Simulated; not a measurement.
Computed with an electronic-structure code, DFT PBE, scalar-relativistic, plane waves, PAW. All cells share a 420 eV cutoff and Γ-centred k meshes spaced about 0.3 Å⁻¹ or finer (0.25 for metals, 2π included). No spin polarisation.

A is a structure of InAs on record, a cell as deposited in COD. B is the lowest cell that a search over 32 trial structures found without seeing A, relaxed at this level.

A.

```
In As
1.0
     0.00000    3.02400    3.02400
     3.02400    0.00000    3.02400
     3.02400    3.02400    0.00000
In As
1 1
Direct
  0.00000 0.00000 0.00000
  0.25000 0.25000 0.25000
```

B.

```
In As
1.0
     0.00000    3.09313    3.09313
     3.09313    0.00000    3.09313
     3.09313    3.09313    0.00000
In As
1 1
Cartesian
  1.5466 1.5466 1.5466
  3.0931 3.0931 3.0931
```

Question: Relax A in the same way. Is it the structure of B, and which is lower?

Answer: A relaxes into the same structure; its volume changes by 7.0 % to 29.60 Å³/atom. The two are level, and the search found it.

Some types were kept out of the candidates beforehand, so the set may lack a known form.

Cost: 4 of the runs behind this (PBE cell relaxation; inputs of 2 atoms) needed 12 to 40 s of wall time each, on one thread of Arm Neoverse V2. The hosts were shared, so the times are rough. The program was a development build.
